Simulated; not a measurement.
# SiO2 (P6_422): settings compared

One crystal, SiO2, is run at these levels: PBEsol, r2SCAN; tasks: band structure.

Everything below comes from runs of the program. Logs are shortened: lines on timing, memory, paths and dates and some standing lists are left out, and cuts for length are marked.

## (1) Starting point

It takes space group P6_422 (No. 181, hexagonal). Conventional cell: a = 5.061 Å, b = 5.061 Å, c = 5.541 Å, α = 90.00°, β = 90.00°, γ = 120.00°. Si (site symmetry 222) has 4 O at 1.61 Å as nearest neighbours. O (site symmetry 2) has 2 Si at 1.61 Å as nearest neighbours.

The cell comes from a database or a generator and needn't be the stable form of this composition.

## (2) Band structure, PBEsol

The input, input.yaml:

```yaml
crystal:
  lattice:
    - [5.0605222284, 0.0, 0.0]
    - [-2.5302611142, 4.3825408062, 0.0]
    - [0.0, 0.0, 5.54135331]
  atoms:
    - { symbol: Si, position: [0.5, 0.0, 0.0] }
    - { symbol: Si, position: [0.5, 0.5, 0.6666666667] }
    - { symbol: Si, position: [0.0, 0.5, 0.3333333333] }
    - { symbol: O, position: [0.20860537, 0.79139463, 0.1666666667] }
    - { symbol: O, position: [0.20860537, 0.41721074, 0.5] }
    - { symbol: O, position: [0.41721074, 0.20860537, 0.8333333333] }
    - { symbol: O, position: [0.79139463, 0.20860537, 0.1666666667] }
    - { symbol: O, position: [0.79139463, 0.58278926, 0.5] }
    - { symbol: O, position: [0.58278926, 0.79139463, 0.8333333333] }
hamiltonian:
  xc: pbesol
  pseudopotentials: { kind: paw }
kpoints:
  mp_grid: { grid: [6, 6, 5] }
  band_path:
    path:
      - [[0.0, 0.0, 0.0], [0.5, 0.0, 0.0], [0.3333333333, 0.3333333333, 0.0], [0.0, 0.0, 0.0], [0.0, 0.0, 0.5], [0.5, 0.0, 0.5], [0.3333333333, 0.3333333333, 0.5], [0.0, 0.0, 0.5]]
      - [[0.5, 0.0, 0.5], [0.5, 0.0, 0.0]]
      - [[0.3333333333, 0.3333333333, 0.0], [0.3333333333, 0.3333333333, 0.5]]
    npoints: 10
scf:
  occupations: { method: fermi_dirac, width: 0.05 }
  n_extra_bands: 22
output:
  forces: true
  stress: true
  eigenvalues: true
  fatbands: true
```

Potentials or basis: built-in PAW.

On the command line:

```
$ dft run input.yaml --threads 4 --pin off --max-ram 11264MiB --backend cpu --events-out ev --progress --plain --runs-dir out
```

Output:

```text
Warning: RAYON_NUM_THREADS=4 ignored (pool sized by the plan → 4); use --threads N
scf.n_extra_bands = 22 over 24 filled bands (N_el = 48.0): the run solves 46 bands
Engine: dft, aarch64-unknown-linux-gnu
Pseudopotentials: kind: paw
Pseudopotential: Si, paw, valence charge 4, recommended cutoff 420 eV (normal), Si.paw
Pseudopotential: O, paw, valence charge 6, recommended cutoff 420 eV (normal), O.paw
Functional definition: PBEsol
  exchange = pbesol_x
  correlation = pbesol_c
Crystal: 9 atoms, lattice volume = 122.896 Å³
Basis set: ecut = 420 eV, 2449 PW (Γ), exchange–correlation on 72×72×80 points (8 copies of the dense FFT grid, shifted against one another)
Bands: 46, of which v1, the nominal top of the filled ones, is band 24 counted from 1 (23 counted from 0)
Symmetry: 12 space group operations
Space group: P6422 (ITA 181), of the structure as read, at distance tolerance 5.0e-5 Å
k-points: 21 of 180 (time reversal used)
Non-local potential: Si, projectors of the file, l = 0: 2, l = 1: 2, l = 2: 2
Non-local potential: O, projectors of the file, l = 0: 2, l = 1: 2, l = 2: 1
PAW form: soft (Blöchl's): semilocal exchange-correlation on the pseudo side does not see the compensation charge
PAW frozen core: Si, regenerated for the run's functional, and the local potential with it (the file was generated under x = pbe(κ = 0.804, μ = 0.2195149727645171), c = pbe(β = 0.06672455060314922))
PAW frozen core: O, regenerated for the run's functional, and the local potential with it (the file was generated under x = pbe(κ = 0.804, μ = 0.2195149727645171), c = pbe(β = 0.06672455060314922))
PAW one-centre angular grid: Si, 110 points (default); XC on 64 Gauss nodes
PAW one-centre angular grid: O, 110 points (default); XC on 64 Gauss nodes
Initial density: superposition of atomic densities (neutral atoms: chi_scale 0, normalization atom), corrected by the library's trained network
Initial wavefunctions: pseudopotential atomic-orbital guess
Functional: x = pbesol(κ = 0.804, μ = 0.12345679012345678), c = pbesol(β = 0.046)
SCF iter   1: F=—  HF=-5239.798861 eV  |F-HF|=—  |Δ(HF+E_count)|=         —  Δρ=1.20e-2  dr2=1.34e-1  ethr=1.77e-3  ⟨swp⟩=6.0  Hψ=4960  notcnv=0  defer=204
preconditioner: auto → Resta (q_TF=auto, 2.333 Å⁻¹)  ε∞=2.4  [insulator: Δε(μ)=5.489 eV  Ē_g=19.495 eV  σ=0.050 eV  W_gap=1.00  n_scr=22 (ndim 8)  ℏωp=23.2 eV  f_vac=0.192  D(μ)=0.00/eV (n_scr^D=0)  ε∞_Penn≈2.4]
SCF iter   2: F=—  HF=-5239.761837 eV  |F-HF|=—  |Δ(HF+E_count)|=   3.70e-2  Δρ=1.95e-3  dr2=1.61e-3  ethr=2.79e-4  ⟨swp⟩=2.8  Hψ=1719  notcnv=0  defer=315
SCF iter   3: F=—  HF=-5239.761731 eV  |F-HF|=—  |Δ(HF+E_count)|=   1.07e-4  Δρ=6.81e-4  dr2=2.96e-4  ethr=3.36e-6  ⟨swp⟩=2.0  Hψ=1029  notcnv=0  defer=315
SCF iter   4: F=—  HF=-5239.761894 eV  |F-HF|=—  |Δ(HF+E_count)|=   1.63e-4  Δρ=8.11e-5  dr2=7.23e-6  ethr=6.17e-7  ⟨swp⟩=3.0  Hψ=1147  notcnv=0  defer=315
SCF iter   5: F=—  HF=-5239.761895 eV  |F-HF|=—  |Δ(HF+E_count)|=   1.19e-6  Δρ=1.20e-5  dr2=2.39e-7  ethr=1.51e-8  ⟨swp⟩=2.6  Hψ=1162  notcnv=0  defer=315
SCF iter   6: F=-5239.761896 eV  HF=-5239.761896 eV  |F-HF|=1.67e-8  |Δ(HF+E_count)|=   7.44e-7  Δρ=3.03e-6  dr2=7.99e-9  ethr=2.08e-10  ⟨swp⟩=14.0  Hψ=6291  notcnv=0
SCF 1 converged in 6 iterations: F = -5239.761896 eV  dr2 = 7.99e-9
NSCF: frozen V_eff on 93 k-points
SCF converged after 6 iterations
Free energy (F): -5239.761896 eV
Harris-Foulkes:  -5239.761896 eV  (|F-HF|=1.67e-8)
Internal energy: -5239.761896 eV  (E = F + TS)
E sigma→0 (E₀):  -5239.761896 eV
Fermi energy:    4.670196 eV
--- Per-component energies (eV) ---
  E_band       = -246.980129
  E_kinetic    = 1205.701505
  E_local      = -3175.027273  (includes V_loc(G=0)·N_el)
  E_nonlocal   = 363.783424
  E_hartree    = 1147.636341
  E_xc         = -604.739245
  E_vxc        = -706.073700  (∫ρ·V_xc dr)
  E_paw        = -2418.671733  (= ΣΔE_a)
  E_vpaw       = -230.652565  (= ΣTr[D̂ρ^β])
  E_aug_tail   = 0.015665  (compensation charges beyond the density's cutoff)
  E_ewald      = -1758.766989
  E_core_change = 0.306409  (= ΣΔE_core)
  E_smearing   = -0.000000  (= −TS)
  E_closure    = -0.000000  (closes the sum)
  Σ components = -5239.761896   (vs F -5239.761896, Δ=0.00e0)
--- Forces (eV/Å), atoms counted from 1 ---
  atom   1  Si    -0.00000000     0.00000000     0.00000000
  atom   2  Si     0.00000000    -0.00000000     0.00000000
  atom   3  Si     0.00000000     0.00000000     0.00000000
  atom   4  O     -0.14015756     0.08092001    -0.00000000
  atom   5  O     -0.00000000    -0.16184001     0.00000000
  atom   6  O     -0.14015756    -0.08092001    -0.00000000
  atom   7  O      0.14015756    -0.08092001    -0.00000000
  atom   8  O     -0.00000000     0.16184001     0.00000000
  atom   9  O      0.14015756     0.08092001    -0.00000000
  max |Σ_I F_I| component: 2.78e-17 eV/Å
--- Stress (GPa, compression-positive) ---
        2.489233       0.000000       0.000000
        0.000000       2.489233       0.000000
        0.000000      -0.000000       2.369852
  P = ⅓ Tr σ = 2.4494 GPa (24.494 kbar)
--- Band table (eV; the first three rows and the last of 21) ---
  k-point 0: bands = ["-17.5883", "-16.1075", "-16.1075", "-15.4966", "-15.4462", "-15.4462", "-6.8060", "-6.8060", "-3.9720", "-3.7002", "-3.6046", "-3.6046", "-1.1397", "-1.1207", "-1.1207", "-0.8202", "0.0363", "0.0429", "0.0429", "0.7767", "0.7767", "1.3073", "1.3073", "1.5828", "7.4016", "10.6504", "10.6504", "10.8819", "10.8819", "11.8054", "12.7791", "13.8176", "14.8153", "14.8153", "15.2503", "15.2503", "15.4354", "15.5410", "15.5410", "16.6418", "16.6418", "16.9460", "16.9460", "17.3992", "18.5025", "18.5638"]
  k-point 1: bands = ["-17.5153", "-16.5534", "-15.7137", "-15.4915", "-15.4521", "-15.4446", "-7.5297", "-5.9216", "-4.0182", "-3.9124", "-3.8545", "-3.2278", "-1.1920", "-1.0641", "-0.9451", "-0.7074", "-0.1434", "-0.0321", "0.0223", "0.2648", "0.8995", "1.2053", "1.6281", "1.6503", "7.7647", "10.4141", "10.5248", "10.7559", "11.3837", "12.0586", "12.5689", "13.6808", "14.3437", "14.6259", "14.6646", "14.9689", "15.1846", "15.4227", "15.7071", "16.2568", "16.8720", "17.0260", "17.1420", "18.0968", "18.4777", "18.7137"]
  k-point 2: bands = ["-17.3026", "-16.9701", "-15.4786", "-15.4748", "-15.4637", "-15.4448", "-7.9438", "-5.0381", "-4.3130", "-4.0910", "-4.0767", "-2.9420", "-1.0841", "-0.9369", "-0.8004", "-0.4542", "-0.4216", "-0.2115", "-0.2033", "-0.0645", "0.6482", "1.4481", "1.7294", "1.7817", "8.6814", "9.7679", "10.1866", "11.1106", "11.8555", "12.0328", "12.7303", "13.5803", "13.7342", "13.9451", "14.0849", "14.4180", "15.0739", "15.2855", "15.5988", "16.7204", "16.8154", "16.8415", "16.8810", "18.9945", "19.0706", "19.3311"]
  k-point 20: bands = ["-17.0762", "-16.5289", "-16.3226", "-15.5061", "-15.4814", "-15.4699", "-6.4868", "-5.9456", "-5.1049", "-3.6930", "-3.3765", "-3.3752", "-1.5148", "-1.1570", "-1.1167", "-0.3625", "-0.2753", "-0.2324", "0.5231", "0.7313", "0.8019", "0.9998", "1.0473", "1.2732", "10.3028", "10.7897", "11.3396", "11.3866", "11.7612", "11.8665", "12.0207", "12.5426", "12.9218", "13.0068", "13.4285", "13.7762", "14.8250", "15.1740", "17.0036", "17.0236", "17.2236", "17.9959", "18.1083", "18.2247", "18.7677", "19.3545"]
```

Wall time 16 s (4 threads of Arm Neoverse V2, shared host); peak memory 0.56 GiB.

Results:

| Quantity | Value |
| --- | --- |
| Free energy | -5239.7619 eV |
| Pressure | 2.4 GPa |
| Largest force | 0.162 eV/Å |
| Band gap on the k mesh | 5.62 eV, indirect (least direct gap 5.82 eV) |
| Band gap along the path | 5.62 eV, indirect (least direct gap 5.82 eV) |

Forces in eV/Å, atoms in the order of the input:
```
Si   0.000  0.000  0.000
Si   0.000  0.000  0.000
Si   0.000  0.000  0.000
O   -0.140  0.081  0.000
O    0.000 -0.162  0.000
O   -0.140 -0.081  0.000
O    0.140 -0.081  0.000
O    0.000  0.162  0.000
O    0.140  0.081  0.000
```

Stress tensor (GPa, compression positive):
```
2.49 0.00 0.00
0.00 2.49 0.00
0.00 0.00 2.37
```

Levels at the corners of the path, in eV from the valence-band top:
```
point  band 21  band 22  band 23  band 24  band 25  band 26  band 27  band 28
    Γ    -1.01    -0.47    -0.47    -0.20     5.62     8.87     8.87     9.10
    M    -1.17    -1.02    -0.36    -0.01     7.67     8.50     9.55     9.58
    K    -1.46    -0.50    -0.50    -0.07     8.42     8.42     8.99     9.39
    Γ    -1.01    -0.47    -0.47    -0.20     5.62     8.87     8.87     9.10
    A    -1.16    -0.30    -0.01    -0.01     7.45     7.45     8.37     9.67
    L    -0.94    -0.74    -0.71    -0.35     8.54     9.02     9.21     9.35
    H    -0.92    -0.89    -0.68    -0.68     8.51     9.38     9.38     9.60
    A    -1.16    -0.30    -0.01    -0.01     7.45     7.45     8.37     9.67
    L    -0.94    -0.74    -0.71    -0.35     8.54     9.02     9.21     9.35
    M    -1.17    -1.02    -0.36    -0.01     7.67     8.50     9.55     9.58
    K    -1.46    -0.50    -0.50    -0.07     8.42     8.42     8.99     9.39
    H    -0.92    -0.89    -0.68    -0.68     8.51     9.38     9.38     9.60
```

Caveat: the pressure holds a Pulay correction of +0.6 GPa for the finite cutoff; the PAW data sets come from PBE, with cores solved anew for the run's functional, which leaves a small shift of forces and pressure. As with any semilocal functional, this PBEsol gap is likely too small.

## (3) Band structure, r2SCAN

input.yaml: that of step 2 with these lines changed.

```diff
@@ -16,3 +16,3 @@
 hamiltonian:
-  xc: pbesol
+  xc: r2scan
   pseudopotentials: { kind: paw }
@@ -33,2 +33,2 @@
   eigenvalues: true
-  fatbands: true
+  fatbands: false
```

Potentials or basis: built-in PAW.

On the command line:

```
$ dft run input.yaml --threads 4 --pin off --max-ram 11264MiB --backend cpu --events-out ev --progress --plain --runs-dir out
```

It took 14 s on 4 threads of Arm Neoverse V2, shared host; peak memory 0.81 GiB.

The run converged. Its results:

| Item | Value |
| --- | --- |
| Free energy | -5340.1968 eV |
| Pressure | 0.1 GPa |
| Largest force | 0.031 eV/Å |
| Band gap on the k mesh | 6.30 eV, indirect (least direct gap 6.49 eV) |
| Band gap along the path | 6.30 eV, indirect (least direct gap 6.49 eV) |

Forces in eV/Å, atoms in the order of the input:
```
Si   0.000  0.000  0.000
Si   0.000  0.000  0.000
Si   0.000  0.000  0.000
O   -0.027  0.015  0.000
O    0.000 -0.031  0.000
O   -0.027 -0.015  0.000
O    0.027 -0.015  0.000
O    0.000  0.031  0.000
O    0.027  0.015  0.000
```

Levels at the corners of the path, in eV from the valence-band top:
| point | band 20 | band 21 | band 22 | band 23 | band 24 | band 25 | band 26 | band 27 | band 28 | band 29 |
| --- | --- | --- | --- | --- | --- | --- | --- | --- | --- | --- |
| Γ | -1.01 | -1.01 | -0.46 | -0.46 | -0.20 | 6.30 | 9.75 | 9.75 | 10.07 | 10.07 |
| M | -1.20 | -1.17 | -1.02 | -0.36 | -0.01 | 8.42 | 9.26 | 10.39 | 10.55 | 10.59 |
| K | -1.46 | -1.46 | -0.50 | -0.50 | -0.07 | 9.16 | 9.16 | 9.82 | 10.43 | 11.14 |
| Γ | -1.01 | -1.01 | -0.46 | -0.46 | -0.20 | 6.30 | 9.75 | 9.75 | 10.07 | 10.07 |
| A | -1.85 | -1.16 | -0.30 | -0.01 | -0.01 | 8.17 | 8.17 | 9.27 | 10.74 | 10.74 |
| L | -1.34 | -0.94 | -0.74 | -0.71 | -0.35 | 9.52 | 9.91 | 9.98 | 10.17 | 10.42 |
| H | -1.04 | -0.92 | -0.89 | -0.68 | -0.68 | 9.63 | 10.09 | 10.09 | 10.31 | 10.96 |
| A | -1.85 | -1.16 | -0.30 | -0.01 | -0.01 | 8.17 | 8.17 | 9.27 | 10.74 | 10.74 |
| L | -1.34 | -0.94 | -0.74 | -0.71 | -0.35 | 9.52 | 9.91 | 9.98 | 10.17 | 10.42 |
| M | -1.20 | -1.17 | -1.02 | -0.36 | -0.01 | 8.42 | 9.26 | 10.39 | 10.55 | 10.59 |
| K | -1.46 | -1.46 | -0.50 | -0.50 | -0.07 | 9.16 | 9.16 | 9.82 | 10.43 | 11.14 |
| H | -1.04 | -0.92 | -0.89 | -0.68 | -0.68 | 9.63 | 10.09 | 10.09 | 10.31 | 10.96 |

Caveat: the PAW data sets come from PBE, with cores solved anew for the run's functional, which leaves a small shift of forces and pressure. r2SCAN opens gaps a little over a GGA but as a rule still falls short of measured ones.
